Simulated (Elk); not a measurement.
Wanted: the native input for an Elk 11.2.3 (patched build) run.

| Property | Result |
| --- | --- |
| Task | single point |
| Functional | PBE |
| Potentials or basis | APW+lo |
| rgkmax | 8 |
| k mesh | 11 × 11 × 11 |
| Occupations | fermi-dirac, width 0.05 eV |
| Spin | no spin polarisation |
| tasks | [0] |
| Muffin-tin radii | Ge 2.36 bohr |
| gmaxvr | 14 |
| lmaxapw | 10 |
| lmaxo | 10 |
| nrmtscf | 1.5 |
| nempty | 8 |
| epspot | 1e-06 |
| epsengy | 1e-05 |
| maxscl | 120 |
| tforce | yes |

Ge:

```xyz
2
Lattice="-2.4959 2.6509 1.4369 2.4959 -2.6509 1.4369 2.4959 2.6509 -1.4369" Properties=species:S:1:pos:R:3 pbc="T T T"
Ge   -0.0545    1.3267    0.1384
Ge    2.5130    1.3276    1.2763
```

This isn't the form of Ge at room conditions, which is diamond.

The cell isn't the ideal one: atoms moved at random, drawn with an rms of 0.05 Å.

The input as run:

elk.in

```
tasks
  0

xctype
  20

rgkmax
  8.0

gmaxvr
  14.0

lmaxapw
  10

lmaxo
  10

nrmtscf
  1.5

nempty
  8

epspot
  1e-06

epsengy
  1e-05

maxscl
  120

stype
  3

swidth
  0.001837466

tforce
  .true.

sppath
  './'

avec
  -4.71656365500 5.00940506390 2.71543628560
  4.71656365500 -5.00940506390 2.71543628560
  4.71656365500 5.00940506390 -2.71543628560

atoms
  1
  'Ge.in'
  2
  0.2983960000 0.0372420000 0.2393350000   0.000 0.000 0.000
  0.6945250000 0.9475460000 0.7538390000   0.000 0.000 0.000

ngridk
  11 11 11
```

Ge.in

```
 'Ge'                                       : spsymb
 'germanium'                                : spname
  -32.0000                                  : spzn
   132414.6196                              : spmass
  0.353553E-06    2.3600    46.1060    500    : rminsp, rmt, rmaxsp, nrmt
  12                                        : nstsp
   1   0   1   2.00000  T                   : nsp, lsp, ksp, occsp, spcore
   2   0   1   2.00000  T
   2   1   1   2.00000  T
   2   1   2   4.00000  T
   3   0   1   2.00000  T
   3   1   1   2.00000  T
   3   1   2   4.00000  T
   3   2   2   4.00000  F
   3   2   3   6.00000  F
   4   0   1   2.00000  F
   4   1   1   1.00000  F
   4   1   2   1.00000  F
   1                                        : apword
    0.1500   0  F                           : apwe0, apwdm, apwve
   0                                        : nlx
   5                                        : nlorb
   0   2                                    : lorbl, lorbord
    0.1500   0  F                           : lorbe0, lorbdm, lorbve
    0.1500   1  F
   1   2                                    : lorbl, lorbord
    0.1500   0  F                           : lorbe0, lorbdm, lorbve
    0.1500   1  F
   2   2                                    : lorbl, lorbord
    0.1500   0  F                           : lorbe0, lorbdm, lorbve
    0.1500   1  F
   2   2                                    : lorbl, lorbord
    0.1500   0  F                           : lorbe0, lorbdm, lorbve
   -1.0759   0  T
   0   2                                    : lorbl, lorbord
    0.1500   0  F                           : lorbe0, lorbdm, lorbve
   -0.4380   0  T
```

Potentials or basis: APW+lo.

Run with:

```bash
$ OMP_NUM_THREADS=2 elk
```

It gave:

```yaml
Largest_force: 0.173 eV/Å
Band_gap_on_the_k_mesh: none (metal or under the smearing width)
Density_of_states_at_the_Fermi_level: 0.76 states/eV per cell
```

Caveat: forces at this basis size can be off by some per cent; some core charge leaks from the spheres.

Run time: 5.3 min on 2 threads of Arm Neoverse V2 (shared host), peak memory 0.19 GiB.
